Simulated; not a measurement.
# AlTlF4: ab initio molecular dynamics

The task, for AlTlF4: run short molecular dynamics at set temperatures.

Computed with an electronic-structure code (DFT PBE+D3(BJ), scalar-relativistic, plane waves, PAW, unless a step's input says otherwise).

### 1 The structure to begin with

It takes space group P4/mmm (No. 123, tetragonal). Conventional cell: a = 3.649 Å, b = 3.649 Å, c = 6.414 Å, α = 90.00°, β = 90.00°, γ = 90.00°. Around Al (site symmetry 4/mmm) lie 6 F at 1.76 to 1.82 Å. Around Tl (site symmetry 4/mmm) lie 8 F at 2.96 Å. F (site symmetry mmm) is surrounded by 2 Al at 1.82 Å. F (site symmetry 4mm) is surrounded by 1 Al at 1.76 Å.

As a file:

```xyz
6
Lattice="3.6492 0.0000 0.0000 0.0000 3.6492 0.0000 0.0000 0.0000 6.4137" Properties=species:S:1:pos:R:3 pbc="T T T"
Al    0.0000    0.0000    0.0000
Tl    1.8246    1.8246    3.2069
F     1.8246    0.0000    0.0000
F     0.0000    1.8246    0.0000
F     0.0000    0.0000    1.7554
F     0.0000    0.0000    4.6583
```

Source of the structure: the Crystallography Open Database.

### 2 A first look at the start

Input file input.yaml:

```yaml
crystal:
  lattice:
    - [3.6492, 0.0, 0.0]
    - [0.0, 3.6492, 0.0]
    - [0.0, 0.0, 6.4137]
  atoms:
    - { symbol: Al, position: [0.0, 0.0, 0.0] }
    - { symbol: Tl, position: [0.5, 0.5, 0.5] }
    - { symbol: F, position: [0.5, 0.0, 0.0] }
    - { symbol: F, position: [0.0, 0.5, 0.0] }
    - { symbol: F, position: [0.0, 0.0, 0.2737] }
    - { symbol: F, position: [0.0, 0.0, 0.7263] }
basis:
  ecutwfc: 420
kpoints:
  mp_grid: { grid: [6, 6, 4] }
hamiltonian:
  xc: pbe
  dispersion: d3bj
scf:
  occupations: { method: gaussian, width: 0.1 }
output:
  forces: true
  stress: true
  eigenvalues: true
```

Launch:

```console
> dft run input.yaml --threads 4 --pin off --max-ram 5120MiB --backend cpu --events-out ev --progress --plain --runs-dir out
```

The program printed, shortened:

```text
[...]
SCF converged after 7 iterations
Free energy (F): -15222.627035 eV
[...]
E sigma→0 (E₀):  -15222.627035 eV
Fermi energy:    5.676513 eV
[...]
--- Forces (eV/Å), atoms counted from 1 ---
  atom   1  Al     0.00000000     0.00000000     0.00000000
  atom   2  Tl     0.00000000     0.00000000     0.00000000
  atom   3  F      0.00000000     0.00000000     0.00000000
  atom   4  F      0.00000000    -0.00000000     0.00000000
  atom   5  F      0.00000000     0.00000000     0.59895524
  atom   6  F      0.00000000     0.00000000    -0.59895524
[...]
--- Stress (GPa, compression-positive) ---
        4.545466       0.000000       0.000000
        0.000000       4.545466       0.000000
        0.000000       0.000000       4.880256
  P = ⅓ Tr σ = 4.6571 GPa (46.571 kbar)
--- Band table (eV; the first three rows and the last of 30) ---
  k-point 0: bands = ["-19.0020", "-17.8256", "-17.2870", "-17.1905", "-5.1422", "-5.0037", "-4.8405", "-4.8405", "-4.7727", "-1.9445", "-1.9445", "-1.1030", "-0.4695", "1.3700", "1.4841", "1.5360", "1.5360", "1.6848", "1.7097", "1.7097", "1.8697", "1.8697", "9.0401", "12.0215", [...]
[...]
```

Run time: 1.2 s. Hardware: 4 threads of an x86-64 CPU, shared host; peak memory 0.47 GiB.

No relaxation comes first: the listed cell is the starting point.

### 3 The perfect supercell on the trajectory's mesh

Input file input.yaml:

```yaml
crystal:
  lattice:
    - [-3.6492, 3.6492, 0.0]
    - [0.0, 0.0, -6.4137]
    - [-3.6492, -7.2984, 0.0]
  atoms:
    - { symbol: Al, position: [0.3333333333, 0.0, 0.6666666667] }
    - { symbol: Al, position: [0.6666666667, 0.0, 0.3333333333] }
    - { symbol: Al, position: [0.0, 0.0, 0.0] }
    - { symbol: Tl, position: [0.1666666667, 0.5, 0.3333333333] }
    - { symbol: Tl, position: [0.5, 0.5, 0.0] }
    - { symbol: Tl, position: [0.8333333333, 0.5, 0.6666666667] }
    - { symbol: F, position: [0.0, 0.0, 0.5] }
    - { symbol: F, position: [0.3333333333, 0.0, 0.1666666667] }
    - { symbol: F, position: [0.6666666667, 0.0, 0.8333333333] }
    - { symbol: F, position: [0.5, 0.0, 0.5] }
    - { symbol: F, position: [0.8333333333, 0.0, 0.1666666667] }
    - { symbol: F, position: [0.1666666667, 0.0, 0.8333333333] }
    - { symbol: F, position: [0.3333333333, 0.7263, 0.6666666667] }
    - { symbol: F, position: [0.6666666667, 0.7263, 0.3333333333] }
    - { symbol: F, position: [0.0, 0.7263, 0.0] }
    - { symbol: F, position: [0.3333333333, 0.2737, 0.6666666667] }
    - { symbol: F, position: [0.6666666667, 0.2737, 0.3333333333] }
    - { symbol: F, position: [0.0, 0.2737, 0.0] }
  symmetry: { detect: false }
basis:
  ecutwfc: 420
kpoints:
  mp_grid: { grid: [2, 2, 2], shift: [0.5, 0.5, 0.5] }
hamiltonian:
  xc: pbe
  dispersion: d3bj
scf:
  occupations: { method: gaussian, width: 0.1 }
output:
  forces: true
  stress: true
  eigenvalues: true
```

Launch:

```console
> dft run input.yaml --threads 4 --pin off --max-ram 5120MiB --backend cpu --events-out ev --progress --plain --runs-dir out
```

The program printed, shortened:

```text
Warning: RAYON_NUM_THREADS=4 ignored (pool sized by the plan → 4); use --threads N
[...]
Pseudopotentials: kind: paw
Pseudopotential: Al, paw, valence charge 3, recommended cutoff 420 eV (normal), Al.paw
Pseudopotential: Tl, paw, valence charge 13, recommended cutoff 420 eV (normal), Tl.paw
Pseudopotential: F, paw, valence charge 7, recommended cutoff 420 eV (normal), F.paw
Functional definition: PBE
[...]
Crystal: 18 atoms, lattice volume = 256.227 Å³
Basis set: ecut = 420 eV, 5025 PW (Γ), exchange–correlation on 72×90×120 points (8 copies of the dense FFT grid, shifted against one another)
Bands: 84, of which v1, the nominal top of the filled ones, is band 66 counted from 1 (65 counted from 0)
Symmetry: 1 space group operations
k-points: 4 of 8 (time reversal used)
[...]
SCF iter   1: F=—  HF=-45667.893084 eV  |F-HF|=—  |Δ(HF+E_count)|=         —  Δρ=7.47e-4  dr2=7.77e-4  ethr=1.77e-3  ⟨swp⟩=5.8  Hψ=1311  notcnv=0  defer=14
[...]
SCF iter   6: F=-45667.895668 eV  HF=-45667.895668 eV  |F-HF|=5.39e-9  |Δ(HF+E_count)|=   1.11e-6  Δρ=4.06e-6  dr2=2.83e-8  ethr=7.58e-11  ⟨swp⟩=7.5  Hψ=1182  notcnv=0
WARN: dispersion: an atom stands within reach of a switch of its C6 between two reference coordination numbers of its element: through that C6 alone, e_disp changes by 0.025 eV or more while the distances to its neighbours run over a stretch of 0.05 Å that contains this geometry (sites [...]
SCF converged after 6 iterations
Free energy (F): -45667.895668 eV
[...]
E sigma→0 (E₀):  -45667.895668 eV
Fermi energy:    5.856077 eV
[...]
--- Forces (eV/Å), atoms counted from 1 ---
  atom   1  Al    -0.00000046    -0.00000052    -0.00000058
  atom   2  Al    -0.00000006    -0.00000003    -0.00000918
  atom   3  Al     0.00000044     0.00000048    -0.00000297
  atom   4  Tl    -0.00000083     0.00000257     0.00000179
  atom   5  Tl    -0.00000298    -0.00000332     0.00000110
  atom   6  Tl     0.00000294     0.00000208     0.00000124
  atom   7  F     -0.00000054    -0.00000022    -0.00000092
  atom   8  F     -0.00000087     0.00000017    -0.00000132
[...]
--- Stress (GPa, compression-positive) ---
        4.521327       0.059842       0.000000
        0.059842       4.521026       0.000000
        0.000000       0.000000       4.868582
  P = ⅓ Tr σ = 4.6370 GPa (46.370 kbar)
--- Band table (eV) ---
[...]
```

Run time: 2.2 s. Hardware: 4 threads of an x86-64 CPU, shared host; peak memory 0.73 GiB.

### 4 Dynamics at 2600 K

39 steps of 4 fs with a Langevin thermostat, velocities drawn for 2600 K, at 1.10 times the reference volume.

input.yaml: that of step 3 with these lines changed.

```diff
@@ -2,5 +2,5 @@
   lattice:
-    - [-3.6492, 3.6492, 0.0]
-    - [0.0, 0.0, -6.4137]
-    - [-3.6492, -7.2984, 0.0]
+    - [-3.7669965973, 3.7669965973, 0.0]
+    - [0.0, 0.0, -6.6207349765]
+    - [-3.7669965973, -7.5339931946, 0.0]
   atoms:
@@ -24,3 +24,2 @@
     - { symbol: F, position: [0.0, 0.2737, 0.0] }
-  symmetry: { detect: false }
 basis:
@@ -33,3 +32,5 @@
 scf:
-  occupations: { method: gaussian, width: 0.1 }
+  occupations: { method: fermi_dirac, width: 0.2241 }
+  lower_state_search: "off"
+  convergence: { dr2_threshold: 1.0e-07 }
 output:
@@ -37,2 +38,9 @@
   stress: true
-  eigenvalues: true
+md:
+  timestep: 4.0
+  n_steps: 39
+  ensemble: nvt_langevin
+  temperature: 2600.0
+  initial_velocities: maxwell_boltzmann
+  seed: 95359
+  friction: 0.005
```

Launch:

```console
> dft run input.yaml --threads 4 --pin off --max-ram 5120MiB --backend cpu --events-out ev --progress --plain --runs-dir out
```

The program printed, shortened:

```text
Warning: md: disabling space-group detection — thermal motion breaks the input geometry's symmetry, so no spatial operation reduces the k-mesh or symmetrises the density; time reversal is kept, so that k and −k are solved as one point where they differ and the mesh holds both, and exact [...]
Warning: output.stress: scf.convergence.dr2_threshold = 1e-7 eV (the SCF's general default) is looser than the 1.8e-9 eV advised for a printed stress (1e-10 eV for each atom of the cell: 18). What an SCF threshold leaves in a stress goes as its square root, and in the free energy as the [...]
Warning: RAYON_NUM_THREADS=4 ignored (pool sized by the plan → 4); use --threads N
band count auto-derived: 88 (N_el = 132.0; filled up to band 66; 84 by the electrons, moments and atoms)
[...]
[... 5 set-up lines as earlier in the session ...]
[...]
Crystal: 18 atoms, lattice volume = 281.850 Å³
Basis set: ecut = 420 eV, 5465 PW (Γ), exchange–correlation on 72×90×120 points (8 copies of the dense FFT grid, shifted against one another)
Bands: 88, of which v1, the nominal top of the filled ones, is band 66 counted from 1 (65 counted from 0)
[... 1 set-up line as earlier in the session ...]
k-points: 4 of 8 (time reversal used)
[...]
SCF iter   1: F=—  HF=-45667.854023 eV  |F-HF|=—  |Δ(HF+E_count)|=         —  Δρ=7.78e-4  dr2=1.02e-3  ethr=1.77e-3  ⟨swp⟩=8.0  Hψ=1506  notcnv=0  defer=6
[...]
WARN: dispersion: an atom stands within reach of a switch of its C6 between two reference coordination numbers of its element: through that C6 alone, e_disp changes by 0.025 eV or more while the distances to its neighbours run over a stretch of 0.05 Å that contains this geometry (sites [...]
md step     0: t =     0.00 fs  T =  2455.6 K  F+E_penalty+E_count = -45667.85619637 eV  E_kin = 5.713292 eV  P_inst = -1.6304 GPa  (7 SCF iters)
[...]
md step     1: t =     4.00 fs  T =  2372.1 K  F+E_penalty+E_count = -45667.56426564 eV  E_kin = 5.519131 eV  P_inst = 0.4227 GPa  (9 SCF iters, 3 dispersion substeps)
[...]
SCF iter   4: F=—  HF=-45666.569689 eV  |F-HF|=—  |Δ(HF+E_count)|=   3.82e-4  Δρ=3.69e-4  dr2=4.54e-4  ethr=2.81e-6  ⟨swp⟩=2.0  Hψ=588  notcnv=0
```

### 5 More of the same log: dynamics (nvt_langevin) at 2600 K, volume x 1.1

Output, continued, shortened:

```text
SCF iter   5: F=—  HF=-45666.569651 eV  |F-HF|=—  |Δ(HF+E_count)|=   3.76e-5  Δρ=1.19e-4  dr2=4.18e-5  ethr=3.44e-7  ⟨swp⟩=2.2  Hψ=502  notcnv=0
[...]
WARN: dispersion: an atom stands within reach of a switch of its C6 between two reference coordination numbers of its element: through that C6 alone, e_disp changes by 0.025 eV or more while the distances to its neighbours run over a stretch of 0.05 Å that contains this geometry (sites [...]
md step     2: t =     8.00 fs  T =  2100.0 K  F+E_penalty+E_count = -45666.56956148 eV  E_kin = 4.886030 eV  P_inst = 2.8683 GPa  (9 SCF iters, 3 dispersion substeps)
[...]
md step    11: t =    44.00 fs  T =  1927.6 K  F+E_penalty+E_count = -45663.61553027 eV  E_kin = 4.484861 eV  P_inst = -1.9508 GPa  (8 SCF iters, 3 dispersion substeps)
[...]
md step    20: t =    80.00 fs  T =  1971.8 K  F+E_penalty+E_count = -45663.74148964 eV  E_kin = 4.587703 eV  P_inst = 2.1019 GPa  (9 SCF iters, 3 dispersion substeps)
[...]
md step    39: t =   156.00 fs  T =  2431.6 K  F+E_penalty+E_count = -45662.94738081 eV  E_kin = 5.657627 eV  P_inst = 5.1064 GPa  (9 SCF iters, 3 dispersion substeps)
SCF converged after 9 iterations
Free energy (F): -45662.947381 eV
[...]
E sigma→0 (E₀):  -45662.946599 eV
Entropy (-TS):   -0.001564 eV (-0.087 meV/atom)
Fermi energy:    4.768171 eV
[...]
--- Forces (eV/Å), atoms counted from 1 ---
  atom   1  Al    -1.98218715     0.69438993    -0.87951560
  atom   2  Al     0.35578528    -5.38272649     1.94754947
  atom   3  Al    -0.63940785    -1.58228880     4.74411703
  atom   4  Tl    -1.72746880     0.03380843    -0.05784764
  atom   5  Tl     1.38410239     0.33358211     0.04491834
  atom   6  Tl    -0.17622637    -0.79586289    -0.22519027
  atom   7  F      3.56910795     0.32114784    -0.36221267
  atom   8  F     -1.65891572    -0.08363203    -0.40432670
[...]
--- Stress (GPa, compression-positive) ---
        2.217998      -1.085404      -0.370806
       -1.085406       4.276047       1.057790
       -0.370805       1.057783       2.393079
  P = ⅓ Tr σ = 2.9624 GPa (29.624 kbar)
--- MD trajectory: 39 steps, t = 0.0 → 156.0 fs ---
  final state: T = 2431.6 K   F+E_penalty+E_count = -45662.94738081 eV   E_kin = 5.657627 eV
```

Run time: 99 s. Hardware: 4 threads of an x86-64 CPU, shared host; peak memory 0.85 GiB.

### 6 Along the run

One row in 2; energies are changes from the first frame, and the pressure holds the kinetic part:

| time (fs) | T (K) | potential (meV/atom) | pressure (GPa) |
| --- | --- | --- | --- |
| 0.0 | 2456 | 0.0 | -1.6 |
| 8.0 | 2100 | 71.5 | 2.9 |
| 16.0 | 1882 | 130.9 | 3.4 |
| 24.0 | 2046 | 133.8 | 0.3 |
| 32.0 | 2011 | 153.7 | -1.1 |
| 40.0 | 1978 | 192.6 | -2.2 |
| 48.0 | 1726 | 254.4 | -2.1 |
| 56.0 | 1772 | 231.4 | -2.8 |
| 64.0 | 1752 | 239.5 | -1.5 |
| 72.0 | 1612 | 255.4 | 0.8 |
| 80.0 | 1972 | 228.6 | 2.1 |
| 88.0 | 1782 | 317.4 | 6.3 |
| 96.0 | 1848 | 318.5 | 6.2 |
| 104.0 | 2202 | 287.8 | 1.4 |
| 112.0 | 1748 | 359.0 | -1.1 |
| 120.0 | 1375 | 404.2 | -1.4 |
| 128.0 | 1870 | 353.3 | -0.5 |
| 136.0 | 2256 | 248.8 | 0.1 |
| 144.0 | 2591 | 232.7 | 3.5 |
| 152.0 | 2174 | 292.3 | 6.1 |

Positions and forces at chosen times:

```xyz
18
Lattice="-3.767 3.767 0.000 0.000 0.000 -6.621 -3.767 -7.534 0.000" Properties=species:S:1:pos:R:3:forces:R:3 pbc="T T T" time_fs=104.0 T_K=2202
Al   -3.886   -3.939    0.078    1.051   -0.556    0.129
Al   -3.518   -0.404    0.012   -1.584    1.631   -0.182
Al    0.134   -0.108    0.228    0.332   -1.553    1.186
Tl   -1.375   -2.016   -3.325   -2.354   -0.422   -0.171
Tl   -2.462    2.214   -2.965    3.056   -0.976    0.088
Tl   -5.671   -1.695   -3.432    0.340    0.056    0.563
F    -1.600   -4.162   -0.125   -0.097   -0.072    0.111
F    -1.754    0.147    0.330    0.010    0.102   -0.977
F    -5.531   -4.410    0.662   -0.680    0.237   -0.778
F    -3.515   -2.161   -0.726    0.039   -0.040    0.547
F    -4.152    1.848    0.041    0.692    0.836   -0.238
F    -3.029   -5.769    1.139   -1.676   -0.577   -1.973
F    -3.824   -3.116   -5.102    1.109    0.769    1.669
F    -3.635   -0.293   -4.698    0.040   -0.294   -1.595
F     0.035   -0.553   -4.671   -0.775    1.349    0.081
F    -4.210   -4.852   -1.306    0.858    0.195   -0.634
F    -3.537    0.326   -1.743    0.638   -1.498    0.916
F     0.698    0.135   -1.440   -1.000    0.813    1.258
18
Lattice="-3.767 3.767 0.000 0.000 0.000 -6.621 -3.767 -7.534 0.000" Properties=species:S:1:pos:R:3:forces:R:3 pbc="T T T" time_fs=156.0 T_K=2432
Al   -3.712   -3.921    0.292   -1.982    0.694   -0.880
Al   -3.671   -0.074   -0.325    0.356   -5.383    1.948
Al   -0.091    0.238    0.184   -0.639   -1.582    4.744
Tl   -1.467   -2.047   -3.335   -1.727    0.034   -0.058
Tl   -2.355    2.300   -2.800    1.384    0.334    0.045
Tl   -5.660   -1.516   -3.431   -0.176   -0.796   -0.225
F    -2.217   -4.580   -0.051    3.569    0.321   -0.362
F    -1.694    0.059   -0.484   -1.659   -0.084   -0.404
F    -5.510   -3.885    0.655   -0.129   -0.002    1.111
F    -3.467   -2.226   -0.451   -0.056    0.842    0.092
F    -4.073    1.487   -0.185   -0.086    2.103   -0.181
F    -3.986   -5.827    1.066   -0.475    0.751    0.830
F    -3.153   -3.403   -4.757   -0.303    0.187    1.014
F    -3.620   -0.684   -5.020   -0.009    1.497   -1.681
F    -0.401   -0.683   -4.940    0.439    0.571   -0.605
F    -4.180   -4.510   -1.325   -0.751    0.085   -1.030
F    -3.937   -0.278   -2.055    0.695    0.314    0.649
F     0.732    0.850   -0.983    1.550    0.112   -5.006
```

Pair distribution functions g(r) over the second half, up to half the cell's height:

| r (Å) | Al-F | F-F | F-Tl |
| --- | --- | --- | --- |
| 1.45 | 0.0 | 0.0 | 0.0 |
| 1.55 | 1.6 | 0.0 | 0.0 |
| 1.65 | 3.7 | 0.0 | 0.0 |
| 1.75 | 6.9 | 0.0 | 0.0 |
| 1.85 | 6.9 | 0.0 | 0.0 |
| 1.95 | 3.9 | 0.0 | 0.0 |
| 2.05 | 3.0 | 0.0 | 0.0 |
| 2.15 | 2.6 | 0.1 | 0.0 |
| 2.25 | 0.9 | 0.5 | 0.2 |
| 2.35 | 1.2 | 1.1 | 1.1 |
| 2.45 | 0.2 | 3.4 | 1.2 |

### 7 Summary of results

| quantity | value |
| --- | --- |
| mean temperature, second half (2600 K run) | 1986 K, spread 332 K |
| mean pressure, second half (2600 K run) | 2.3 GPa |
| mean potential energy above the perfect cell (2600 K run) | 307 meV/atom |
| mean square move, first to last frame (2600 K run) | Al 0.13, F 0.62, Tl 0.39 Å² |

Over the second half of the 2600 K run the temperature averages 1986 K, with a standard deviation of 332 K. Among the stored frames no atom gets farther than 1.4 Å from its first place (drift of the whole removed), against a shortest distance of 1.81 Å, so some atoms may be leaving their sites. The time step is on the long side for these atoms. Runs this short are not equilibrated, so the means are rough. Spin-orbit coupling is left out, which matters for the bands of Tl. The log warns that the dispersion term switches its coefficients with the atoms' coordination near these geometries, so kinks or extra dips may come from it and not from the bonding.
